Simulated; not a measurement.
Ta2O5:

```
CELL_PARAMETERS angstrom
3.84141 0.00000 0.00000
0.00000 3.86272 0.00000
-1.81894 0.00000 6.52896
ATOMIC_POSITIONS crystal
Ta 0.35047 0.00000 0.20869
Ta 0.64953 0.00000 0.79131
O 0.50000 0.00000 0.50000
O 0.81024 0.00000 0.12938
O 0.18976 0.00000 0.87062
O 0.33788 0.50000 0.20167
O 0.66212 0.50000 0.79833
```

The cell comes from a database or a generator and needn't be the stable form of this composition.

Below is the output of the program for this cell. Logs are shortened: lines on timing, memory, paths and dates and some standing lists are left out, and cuts for length are marked.

```text
Warning: RAYON_NUM_THREADS=4 ignored (pool sized by the plan → 4); use --threads N
Engine: dft, aarch64-unknown-linux-gnu
Pseudopotentials: kind: paw
Pseudopotential: Ta, paw, valence charge 13, recommended cutoff 420 eV (normal), Ta.paw
Pseudopotential: O, paw, valence charge 6, recommended cutoff 420 eV (normal), O.paw
Functional definition: PBE
  parameter kappa = 0.804
  parameter beta = 0.06672455060314922
  exchange = pbe_x(kappa = kappa, mu = beta*pi^2/3)
  correlation = pbe_c(beta = beta)
Crystal: 7 atoms, lattice volume = 96.878 Å³
Basis set: ecut = 420 eV, 1913 PW (Γ), exchange–correlation on 54×54×96 points (8 copies of the dense FFT grid, shifted against one another)
Bands: 35, of which v1, the nominal top of the filled ones, is band 28 counted from 1 (27 counted from 0)
Symmetry: 4 space group operations
Space group: P2/m (ITA 10), of the structure as read, at distance tolerance 4.6e-5 Å
k-points: 24 of 75
Non-local potential: Ta, projectors of the file, l = 0: 3, l = 1: 2, l = 2: 2, l = 3: 1
Non-local potential: O, projectors of the file, l = 0: 2, l = 1: 2, l = 2: 1
PAW form: soft (Blöchl's): semilocal exchange-correlation on the pseudo side does not see the compensation charge
PAW one-centre angular grid: Ta, 590 points (default); XC on 64 Gauss nodes
PAW one-centre angular grid: O, 110 points (default); XC on 64 Gauss nodes
Initial density: superposition of atomic densities (neutral atoms: chi_scale 0, normalization atom), corrected by the library's trained network
Initial wavefunctions: pseudopotential atomic-orbital guess
Functional: x = pbe(κ = 0.804, μ = 0.2195149727645171), c = pbe(β = 0.06672455060314922)
SCF iter   1: F=—  HF=-22709.174532 eV  |F-HF|=—  |Δ(HF+E_count)|=         —  Δρ=3.55e-3  dr2=7.81e-3  ethr=1.77e-3  ⟨swp⟩=5.8  Hψ=3499  notcnv=0
preconditioner: auto → Resta (q_TF=auto, 2.490 Å⁻¹)  ε∞=5.3  [insulator: Δε(μ)=2.383 eV  Ē_g=11.440 eV  σ=0.050 eV  W_gap=1.00  n_scr=26 (ndim 8)  ℏωp=23.9 eV  f_vac=0.158  D(μ)=0.00/eV (n_scr^D=0)  ε∞_Penn≈5.3]
SCF iter   2: F=—  HF=-22709.174385 eV  |F-HF|=—  |Δ(HF+E_count)|=   1.47e-4  Δρ=1.51e-3  dr2=1.24e-3  ethr=1.40e-5  ⟨swp⟩=2.0  Hψ=1420  notcnv=0  defer=5
SCF iter   3: F=—  HF=-22709.174730 eV  |F-HF|=—  |Δ(HF+E_count)|=   3.45e-4  Δρ=7.83e-4  dr2=3.38e-4  ethr=2.21e-6  ⟨swp⟩=2.0  Hψ=1150  notcnv=0  defer=5
SCF iter   4: F=—  HF=-22709.174937 eV  |F-HF|=—  |Δ(HF+E_count)|=   2.07e-4  Δρ=1.15e-4  dr2=9.29e-6  ethr=6.04e-7  ⟨swp⟩=3.0  Hψ=1541  notcnv=0  defer=5
SCF iter   5: F=—  HF=-22709.174015 eV  |F-HF|=—  |Δ(HF+E_count)|=   9.22e-4  Δρ=8.51e-5  dr2=5.84e-6  ethr=1.66e-8  ⟨swp⟩=2.0  Hψ=1431  notcnv=0  defer=5
SCF iter   6: F=—  HF=-22709.174014 eV  |F-HF|=—  |Δ(HF+E_count)|=   6.06e-7  Δρ=2.02e-5  dr2=3.05e-7  ethr=1.04e-8  ⟨swp⟩=2.0  Hψ=1245  notcnv=0  defer=5
SCF iter   7: F=-22709.174015 eV  HF=-22709.174015 eV  |F-HF|=1.24e-8  |Δ(HF+E_count)|=   2.66e-7  Δρ=7.51e-6  dr2=4.95e-8  ethr=1.79e-10  ⟨swp⟩=9.4  Hψ=3394  notcnv=0
SCF 1 converged in 7 iterations: F = -22709.174015 eV  dr2 = 4.95e-8
  greatest PAW one-centre occupation: 0.999 electrons in one spin orbital (limit 2), on the Ta atom at site 1 (counted from 0), in its partial waves of l = 0
SCF converged after 7 iterations
Free energy (F): -22709.174015 eV
Harris-Foulkes:  -22709.174015 eV  (|F-HF|=1.24e-8)
Internal energy: -22709.174015 eV  (E = F + TS)
E sigma→0 (E₀):  -22709.174015 eV
Fermi energy:    8.213030 eV
--- Per-component energies (eV) ---
  E_band       = -546.629442
  E_kinetic    = 1601.979275
  E_local      = -4423.304195  (includes V_loc(G=0)·N_el)
  E_nonlocal   = 268.812991
  E_hartree    = 1643.325330
  E_xc         = -802.992848
  E_vxc        = -874.789724  (∫ρ·V_xc dr)
  E_paw        = -17584.975535  (= ΣΔE_a)
  E_vpaw       = -405.991894  (= ΣTr[D̂ρ^β])
  E_aug_tail   = 0.012440  (compensation charges beyond the density's cutoff)
  E_ewald      = -3412.031471
  E_smearing   = -0.000000  (= −TS)
  E_closure    = -0.000000  (closes the sum)
  Σ components = -22709.174015   (vs F -22709.174015, Δ=0.00e0)
--- Forces (eV/Å), atoms counted from 1 ---
  atom   1  Ta     0.03501070    -0.00000000    -0.00287861
  atom   2  Ta    -0.03501070     0.00000000     0.00287861
  atom   3  O     -0.00000000     0.00000000     0.00000000
  atom   4  O      0.00234207     0.00000000     0.06136269
  atom   5  O     -0.00234207    -0.00000000    -0.06136269
  atom   6  O     -0.00602083     0.00000000     0.01771429
  atom   7  O      0.00602083    -0.00000000    -0.01771429
  max |Σ_I F_I| component: 0.00e0 eV/Å
--- Stress (GPa, compression-positive) ---
        3.847015       0.000000       0.002763
        0.000000       4.610341       0.000000
        0.002763       0.000000       4.045885
  P = ⅓ Tr σ = 4.1677 GPa (41.677 kbar)
--- Band table (eV; the first three rows and the last of 24) ---
  k-point 0: bands = ["-60.6699", "-60.6618", "-27.4609", "-27.2765", "-27.2200", "-27.2141", "-27.0955", "-27.0751", "-11.3699", "-10.5772", "-9.9425", "-9.8761", "-9.8675", "2.0579", "2.0757", "2.1640", "3.8515", "3.9237", "4.5363", "4.6755", "4.9969", "5.3478", "5.6162", "6.0473", "6.1730", "6.2860", "6.4785", "6.4966", "9.4085", "9.7948", "9.9467", "11.4661", "11.5096", "12.4497", "12.9884"]
  k-point 1: bands = ["-60.6696", "-60.6621", "-27.4112", "-27.2794", "-27.2679", "-27.2155", "-27.0931", "-27.0775", "-11.2429", "-10.5848", "-10.1197", "-9.9216", "-9.7711", "1.2311", "2.0185", "3.2508", "3.9509", "4.3068", "4.3743", "4.4330", "4.8172", "5.4070", "5.7940", "6.1142", "6.1589", "6.1760", "6.3590", "6.3952", "9.3783", "9.8281", "9.9193", "11.3512", "11.6677", "12.9064", "13.0300"]
  k-point 2: bands = ["-60.6697", "-60.6616", "-27.4589", "-27.2747", "-27.2183", "-27.2124", "-27.1384", "-27.1170", "-11.3149", "-10.5530", "-9.8866", "-9.5144", "-9.4234", "2.0662", "2.0967", "2.1949", "3.0801", "3.7951", "3.9349", "4.1316", "4.6851", "4.9641", "5.1981", "5.3775", "5.3790", "5.8077", "5.8756", "6.2820", "10.5658", "10.9316", "11.0166", "11.5174", "12.0450", "12.8761", "13.0014"]
  k-point 23: bands = ["-60.6658", "-60.6631", "-27.4467", "-27.4003", "-27.2820", "-27.2248", "-27.1948", "-27.1861", "-10.4328", "-9.9237", "-9.6806", "-8.6218", "-8.5702", "0.9588", "1.7756", "1.8467", "2.0622", "2.1161", "2.2363", "2.5160", "2.9257", "3.4013", "4.2339", "4.7749", "5.0647", "6.3133", "6.8710", "6.9904", "10.3030", "12.0369", "12.4471", "12.9224", "13.2631", "13.5879", "14.3889"]
```

Task: Write the input and the command behind it.

Result: Single point with PBE, no spin polarisation. The files as run (others can give the same):

input.yaml
```yaml
crystal:
  lattice:
    - [3.8414080139, 0.0, 0.0]
    - [0.0, 3.86271575, 0.0]
    - [-1.8189421445, 0.0, 6.5289594201]
  atoms:
    - { symbol: Ta, position: [0.35046927, 0.0, 0.20868547] }
    - { symbol: Ta, position: [0.64953073, 0.0, 0.79131453] }
    - { symbol: O, position: [0.5, 0.0, 0.5] }
    - { symbol: O, position: [0.81023943, 0.0, 0.12937875] }
    - { symbol: O, position: [0.18976057, 0.0, 0.87062125] }
    - { symbol: O, position: [0.3378757, 0.5, 0.20167071] }
    - { symbol: O, position: [0.6621243, 0.5, 0.79832929] }
hamiltonian:
  xc: pbe
  pseudopotentials: { kind: paw }
kpoints:
  mp_grid: { grid: [5, 5, 3] }
scf:
  occupations: { method: fermi_dirac, width: 0.05 }
output:
  forces: true
  stress: true
  eigenvalues: true
```

Potentials or basis: built-in PAW.
Run with:
```console
$ dft run input.yaml --threads 4 --pin off --max-ram 11264MiB --backend cpu --events-out ev --progress --plain --runs-dir out
```

Caveat: odd divisions of the mesh miss points on the zone boundary, where band edges often lie, so the gap on the mesh can be too wide; the pressure holds a Pulay correction of +0.6 GPa for the finite cutoff; spin-orbit coupling is left out, which moves the levels of the heavy elements.

The PBE single point behind this (7 atoms in its input) took 1.4 s (wall time) on 4 threads of Arm Neoverse V1, with a peak memory of 0.41 GiB. The host was shared, and the program was a development build.
